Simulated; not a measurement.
# HgPd: two-dimensional strain map

Method: DFT r2SCAN, scalar-relativistic, plane waves, PAW. Cutoff 500 eV, Γ-centred 16×16×14 k-points, Gaussian smearing of 0.15 eV. Spin–orbit coupling is left out, which can shift energies with elements as heavy as these. No spin polarisation. Energies are free energies at this smearing, counted from the undisturbed cell; pressure is positive in compression.

The undisturbed cell (as given, not relaxed at this level; it stands at 4.4 GPa, and it needn't be the usual structure):

```
Hg Pd
1.0
     3.02995    0.00000    0.00000
     0.00000    3.02995    0.00000
     0.00000    0.00000    3.69200
Hg Pd
1 1
Direct
  0.00000 0.00000 0.00000
  0.50000 0.50000 0.50000
```

The cell is strained by p along both x and y and by q along z, fractional coordinates fixed. Points are written (p, q).

p was sampled at -0.050, -0.025, 0.000, 0.025, 0.050 and q at -0.050, -0.025, 0.000, 0.025, 0.050.

Where on the computed points is the energy highest, and how high?

At (-0.050, -0.050): 299.4 meV/atom.

Away from (0, 0), which computed point is lowest?

(0.000, 0.025): -7.1 meV/atom.

The map, in meV/atom:

```
 p \ q  -0.050  -0.025  0.000  0.025  0.050
-0.050   299.4   211.6  144.5   95.9   63.6
-0.025   143.1    85.9   45.1   19.3    6.8
 0.000    50.1    18.7    0.0   -7.1   -3.6
 0.025     6.6    -3.6   -3.7    4.8   21.4
 0.050     1.0     8.7   23.8   45.3   72.6
```

Run times: 25 of the runs behind this (r2SCAN single point; inputs of 2 atoms) took 28 to 45 s of wall time each (median 32 s), on one thread of Arm Neoverse V1. Launch command: `dft run input.yaml --threads 1 --pin off --max-ram 2560MiB --backend cpu --events-out ev --progress --plain --runs-dir out`. The hosts were shared, so the times are rough. The program was a development build.
